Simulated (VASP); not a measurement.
# Find the fault: BN, Born charge from the Berry-phase polarisation

BN, P6_3/mmc (no. 194), 4 atoms in the cell. PBE with D3(BJ), Born charge from Berry-phase polarisation; PAW potentials N, B (PBE set).

The run ends normally, but its results are wrong: Born charge by displacement 3.250 in place of -0.769 e.

The input:

INCAR.step1:
```
  PREC = Accurate
  ENCUT = 520
  EDIFF = 1E-8
  ISMEAR = 0
  SIGMA = 0.02
  LREAL = False
  LASPH = True
  ALGO = Normal
  NELM = 120
  LWAVE = False
  LCHARG = False
  GGA = PE
  IVDW = 12
  LEPSILON = True
  KPAR = 4
```

INCAR.step2, as INCAR.step1 but for:
```
- EDIFF = 1E-8
- LEPSILON = True
- KPAR = 4
+ EDIFF = 1E-7
+ LCALCPOL = True
+ DIPOL = 0.127 0.213 0.319
+ KPAR = 1
```

KPOINTS.step1:
```
k-points
0
Gamma
  16 16 6
```

KPOINTS.step2:
```
Automatic mesh
0
Gamma
  10 10 4
  0 0 0
```

POSCAR.step1:
```
BN
1.0
    2.5065615469      0.0000000000      0.0000000000
   -1.2532807734      2.1707459758      0.0000000000
    0.0000000000      0.0000000000      6.5663858866
N B
2 2
Direct
    0.6666666667      0.3333333333      0.2500000000
    0.3333333333      0.6666666667      0.7500000000
    0.6666666667      0.3333333333      0.7500000000
    0.3333333333      0.6666666667      0.2500000000
```

POSCAR.step2:
```
BN
 1.0000000000000000
     2.5065615468730988   -0.0000000000000000   -0.0000000000000000
    -1.2532807734365496    2.1707459757913830   -0.0000000000000000
    -0.0000000000000000    0.0000000000000000    6.5663858865986642
 N   B
   2   2
Direct
  0.6666666667000030  0.3333333332999970  0.2500000000000000
  0.3333333332999970  0.6666666667000030  0.7499969541844866
  0.6666666667000030  0.3333333332999970  0.7500000000000000
  0.3333333332999970  0.6666666667000030  0.2500000000000000
```

POSCAR.step3:
```
BN
 1.0000000000000000
     2.5065615468730988   -0.0000000000000000   -0.0000000000000000
    -1.2532807734365496    2.1707459757913830   -0.0000000000000000
    -0.0000000000000000    0.0000000000000000    6.5663858865986642
 N   B
   2   2
Direct
  0.6666666667000030  0.3333333332999970  0.2500000000000000
  0.3333333332999970  0.6666666667000030  0.7500030458155135
  0.6666666667000030  0.3333333332999970  0.7500000000000000
  0.3333333332999970  0.6666666667000030  0.2500000000000000
```

Commands (each step's output is kept before the next begins):
```
cat potpaw_PBE.64/N/POTCAR potpaw_PBE.64/B/POTCAR > POTCAR
cp INCAR.step1 INCAR
cp KPOINTS.step1 KPOINTS
cp POSCAR.step1 POSCAR
mpirun -np 4 vasp_std > vasp.out
rm WAVECAR CHG
cp INCAR.step2 INCAR
cp KPOINTS.step2 KPOINTS
cp POSCAR.step2 POSCAR
mpirun -np 4 vasp_std > vasp.out
rm WAVECAR CHG
cp POSCAR.step3 POSCAR
mpirun -np 4 vasp_std > vasp.out
```

## Answer

Cause: a move so small that VASP's symmetry search (SYMPREC) takes the cell for the unmoved one.

Displacement (Å): 2e-5 becomes 0.02.

Changes that mend it:
```
(POSCAR.step2)
-  0.3333333332999970  0.6666666667000030  0.7499969541844866
+  0.3333333332999970  0.6666666667000030  0.7469541844866570
(POSCAR.step3)
-  0.3333333332999970  0.6666666667000030  0.7500030458155135
+  0.3333333332999970  0.6666666667000030  0.7530458155133432
```

The working inputs serve as the yardstick here. Their own meshes and cutoffs needn't be converged.

Cost: 3 timed runs behind this (inputs of 4 atoms) took 7.8 min to 2.4 h of wall time each, on 4 MPI ranks of AMD EPYC 7571. Of these: PBE+D3(BJ) relaxation, 2.4 h. The hosts were shared with other jobs, which can slow a run.
